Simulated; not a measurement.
NbRh under pressure: fit and missing row

NbRh, Pmma, a = 4.517 Å, b = 2.803 Å, c = 4.864 Å. The structure is a COD entry; whether it is the stable form wasn't checked. The program: PBEsol, PAW, 420 eV, Γ-centred 10×16×10 mesh on 4 atoms, Gaussian smearing 0.10 eV; no spin polarisation. Cell and atoms are relaxed at each pressure, and no other structure is tried, so the rows at high pressure may lie past a change of phase.

| V (Å³/atom) | P (GPa) |
| --- | --- |
| 13.557 | 39.98 |
| 14.328 | 20.05 |
| 14.814 | 10.02 |
| ? | 5.00 |
| 15.273 | 1.98 |
| 15.397 | 0.01 |
| 15.530 | -2.00 |

Q: Take V0 = 15.397 Å³/atom, count pressures from its P0 = 0.01 GPa, fit the third-order Birch–Murnaghan form to the other rows, and predict the missing volume.

A: With the Eulerian strain f = ½[(V0/V)^(2/3) − 1] and y = (P − P0)/[3f(1 + 2f)^(5/2)], the form is the line y = B0 + 1.5 B0 (B0′ − 4) f. Rows (f, y): 0.04427, 243.4; 0.02457, 241.2; 0.01303, 240.1; 0.00270, 240.0; -0.00286, 237.6. Means f = 0.01634, y = 240.46; Σ(Δf)² = 0.001413, ΣΔfΔy = 0.1506; the slope is their ratio. y = 238.7 + 106.5 f GPa, so B0 = 238.7 GPa and B0′ = 4 + 2 × (106.5)/(3 × 238.7) = 4.30. P = 5.00 GPa is met at f = 0.00672 (y = 239.42), so V = V0 (1 + 2f)^(−3/2) = 15.092 Å³/atom. The run gave 15.091 Å³/atom, so the fit is 0.001 Å³/atom too high, a small miss on the scale of the series.

Time and hardware: 7 of the runs behind this (inputs of 4 atoms) took 65 s to 1.8 min of wall time each (median 80 s), on one thread of Intel Xeon 6975P-C (Granite Rapids) or virtual AMD Turin (Zen 5). Among them: PBEsol cell relaxation, 1.8 min. The hosts were shared, and the program was a development build.
